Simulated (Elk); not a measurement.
## Deep levels in AgI

```
CELL_PARAMETERS angstrom
0.00000 3.28210 3.28210
3.28210 0.00000 3.28210
3.28210 3.28210 0.00000
ATOMIC_POSITIONS crystal
Ag 0.00000 0.00000 0.00000
I 0.25000 0.25000 0.25000
```

Atom numbers follow the list: Ag1, I2.

Conventional cell: a = 6.564 Å, b = 6.564 Å, c = 6.564 Å, α = 90.00°, β = 90.00°, γ = 90.00°. Around Ag (atom 1) lie 4 I at 2.84 Å. I (atom 2) has 4 Ag at 2.84 Å as nearest neighbours.

Structure from Materials Project entry mp-22925 (possibly hypothetical), not relaxed further.

Computed with Elk 11.2.3 with local patches, DFT, PBE, all-electron APW+lo, Dirac cores, scalar-relativistic bands.

Sampling and basis: a Γ-centred 7×7×7 k mesh, Fermi–Dirac smearing of 0.0136 eV, R·Kmax = 8 on the mean sphere radius, lmax = 10, no spin polarisation; no run of a second program bears this one out, and levels, gaps and moments can depend on Elk's basis and start.

Levels are Kohn–Sham eigenvalues in eV below the valence-band top. Cores are solved by the Dirac equation on point nuclei, without Breit or QED terms; the bands are scalar-relativistic. These are initial-state values: measured binding energies are usually larger (except deep s levels of the heaviest atoms), while splittings and shifts carry over better.

I2 (sphere radius 2.47 bohr, 50.53 e inside): 1s 32955.7, 2s 5085.5, 2p1/2 4770.9, 2p3/2 4472.2, 3s 1022.08, 3p1/2 892.07, 3p3/2 835.84, 3d3/2 606.89, 3d5/2 595.06, 4s 174.91, 4p1/2 129.55, 4p3/2 118.61

Problem. List the core levels of Ag1.

Solution. 1s 25311.7, 2s 3722.1, 2p1/2 3458.6, 2p3/2 3283.2, 3s 678.74, 3p1/2 573.92, 3p3/2 542.97, 3d3/2 357.45, 3d5/2 351.22.

Problem. What are the spin–orbit splittings of the core shells of I2?

Solution. 2p 298.7 eV, 3p 56.2 eV, 3d 11.8 eV, 4p 10.9 eV.

Shifts from these values (positive: deeper below the valence-band top) under changes of the run:

| change | Ag1 1s (eV) | Ag1 3d5/2 (eV) | I2 1s (eV) | I2 4p3/2 (eV) |
| --- | --- | --- | --- | --- |
| volume scaled by 0.97 | +0.11 | +0.12 | +0.10 | +0.10 |
| volume scaled by 1.03 | -0.10 | -0.11 | -0.09 | -0.10 |
| volume scaled by 0.96 | +0.15 | +0.16 | +0.13 | +0.14 |
| volume scaled by 0.99 | +0.04 | +0.04 | +0.03 | +0.03 |
| volume scaled by 1.02 | -0.07 | -0.07 | -0.06 | -0.07 |
| volume scaled by 1.06 | -0.19 | -0.21 | -0.18 | -0.19 |
| volume scaled by 0.94 | +0.23 | +0.25 | +0.20 | +0.21 |
| volume scaled by 0.98 | +0.07 | +0.08 | +0.06 | +0.07 |
| volume scaled by 1.01 | -0.03 | -0.04 | -0.03 | -0.03 |
| volume scaled by 1.04 | -0.13 | -0.14 | -0.12 | -0.13 |

Time and hardware: 11 timed runs behind this (inputs of 2 atoms) took 49 s to 3 min of wall time each (median 79 s), on one thread of Arm Neoverse N1 (where recorded). Launch command of the longest: `OMP_NUM_THREADS=1 elk`. Some hosts were shared with other jobs, which can slow a run.
